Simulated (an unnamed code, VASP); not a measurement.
**Two plane-wave programs on Ru**

INCAR

```
SYSTEM = Ru
PREC     = Accurate       ! precision mode
ENCUT    = 600            ! plane-wave cutoff, eV
EDIFF    = 1E-6           ! SCF threshold, eV
ISMEAR   = 0              ! smearing method
SIGMA    = 0.1            ! smearing width, eV
LREAL    = .False.        ! projectors in reciprocal space
LASPH    = .True.         ! aspherical terms in the spheres
NELM     = 60             ! most SCF steps
ALGO     = Normal         ! electronic algorithm
ISIF     = 3              ! what is computed and relaxed
LWAVE    = .False.        ! write WAVECAR
LCHARG   = .False.        ! write CHGCAR
GGA      = CA             ! functional
IBRION   = 2              ! ionic algorithm
NSW      = 100            ! ionic steps
EDIFFG   = -0.05          ! ionic threshold
```

The input KPOINTS:

```
regular mesh
0
Gamma
  9 9 6
  0 0 0
```

POSCAR

```
Ru
1.0
    2.7057993342      0.0000000000      0.0000000000
   -1.3528996671      2.3432909610      0.0000000000
    0.0000000000      0.0000000000      4.2819000000
Ru
2
Direct
    0.3333333333      0.6666666667      0.2500000000
    0.6666666667      0.3333333333      0.7500000000
```

Input for the unnamed code:

```yaml
crystal:
  lattice:
    - [2.7057993342, 0.0, 0.0]
    - [-1.3528996671, 2.343290961, 0.0]
    - [0.0, 0.0, 4.2819]
  atoms:
    - { symbol: Ru, position: [0.3333333333, 0.6666666667, 0.25] }
    - { symbol: Ru, position: [0.6666666667, 0.3333333333, 0.75] }
basis:
  ecutwfc: 420
kpoints:
  mp_grid: { grid: [9, 9, 6] }
hamiltonian:
  xc: lda
  pseudopotentials: { kind: paw, paw: { folder: soft_1 } }
scf:
  occupations: { method: gaussian, width: 0.1 }
output:
  forces: true
  stress: true
  eigenvalues: true
relax:
  adjacent_minimum: "off"
  f_tol: 0.05
  max_steps: 80
  cell: { stress_tol: 0.5 }
```

Alike in both runs: task relaxation of cell and atoms; functional LDA; k mesh 9 × 9 × 6; occupations gaussian, width 0.1 eV; no spin polarisation.

```csv
,VASP,unnamed code
version,VASP 6.6.1,unnamed code
potentials or method,"VASP PAW LDA potentials, release 64 (Ru_pv)","scalar-relativistic, plane waves, PAW"
plane-wave cutoff (eV),600,420
valence electrons in the cell,28,32
```

```tsv
	VASP	unnamed code	unnamed code less VASP
gap on the k mesh at the Fermi level, each at its own relaxed structure (eV)	none	none	-
relaxed volume (Å³/atom)	13.12	13.08	-0.034
relaxed cell length with the largest relative difference (Å)	2.676	2.673	-0.0028
energy change over the relaxation (meV/atom)	-17	-20	-2.5
```

A gap of «none» marks a metal or a gap that the smearing closes. The two sets of potentials don't hold the same shells in valence. The unnamed code warned: «pseudo_functional_mismatch».

 Zero-point motion and thermal expansion aren't in these numbers. LDA usually gives volumes a few per cent too small.

How long it took:

- unnamed code: 6.1 s of wall time on 1 thread of an Arm Neoverse V2, started by `dft run input.yaml --threads 1 --pin off --max-ram 3072MiB --backend cpu --events-out ev --progress --plain --runs-dir out`.

Each run was timed once on a shared host, so it is rough. The unnamed code's time covers its whole relaxation, of 5 steps. The unnamed code was a development build. These times show the scale of the cost.
